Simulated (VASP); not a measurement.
# MgTe: 2 changes to a working input (energy difference of two geometries)

MgTe, F-43m (no. 216), 2 atoms in the cell. PBE, energy difference of two geometries; PAW potentials Te, Mg (PBE set).

This input works:

INCAR:
```
ALGO = Normal
EDIFF = 1E-6
EFERMI = MIDGAP
ENCUT = 260
GGA = PE
GGA_COMPAT = F
ISIF = 2
ISMEAR = 0
LASPH = T
LCHARG = F
LREAL = F
LWAVE = F
NELM = 120
PREC = Accurate
SIGMA = 0.03
```

KPOINTS:
```
Automatic mesh
0
Gamma
  6 6 6
  0 0 0
```

POSCAR.step1:
```
MgTe
1.0
    0.0000000000      3.2319988239      3.2319988239
    3.2319988239      0.0000000000      3.2319988239
    3.2319988239      3.2319988239      0.0000000000
Te Mg
1 1
Direct
    0.2500000000      0.2500000000      0.2500000000
    0.0000000000      0.0000000000      0.0000000000
```

POSCAR.step2:
```
MgTe
1.0
    0.0000000000      3.2953874429      3.2953874429
    3.2953874429      0.0000000000      3.2953874429
    3.2953874429      3.2953874429      0.0000000000
Te Mg
1 1
Direct
    0.2500000000      0.2500000000      0.2500000000
    0.0000000000      0.0000000000      0.0000000000
```

Commands (each step's output is kept before the next begins):
```
cat potpaw_PBE.64/Te/POTCAR potpaw_PBE.64/Mg/POTCAR > POTCAR
cp POSCAR.step1 POSCAR
mpirun -np 1 vasp_std > vasp.out
cp POSCAR.step2 POSCAR
mpirun -np 1 vasp_std > vasp.out
```

Change A:

```
- NELM = 120
+ NELM = 7
```

Change B:

```
+ IMIX = 1
+ AMIX = 2.5
+ BMIX = 0.0001
```

How does each of the changed runs end?

## Answer

- A: The electronic loop stops at its limit of 7 steps (NELM) without converging; the working input needs 13. Too few electronic steps.
- B: VASP stops with «ERROR FEXCP: supplied Exchange-correletion table is too small, maximal index : 4927». Mixing far too strong.

NELM ends the electronic loop before EDIFF is reached. The energy and forces of such a run aren't to be used.

Run times: 4 timed runs behind this (inputs of 2 atoms; 2 unconverged or failed) lasted 3.2 s to 8.3 min of wall time each, on one MPI rank of Intel Xeon Platinum 8488C (Sapphire Rapids). Among them: PBE relaxation, 8.3 min. The hosts were shared, so the times are rough.
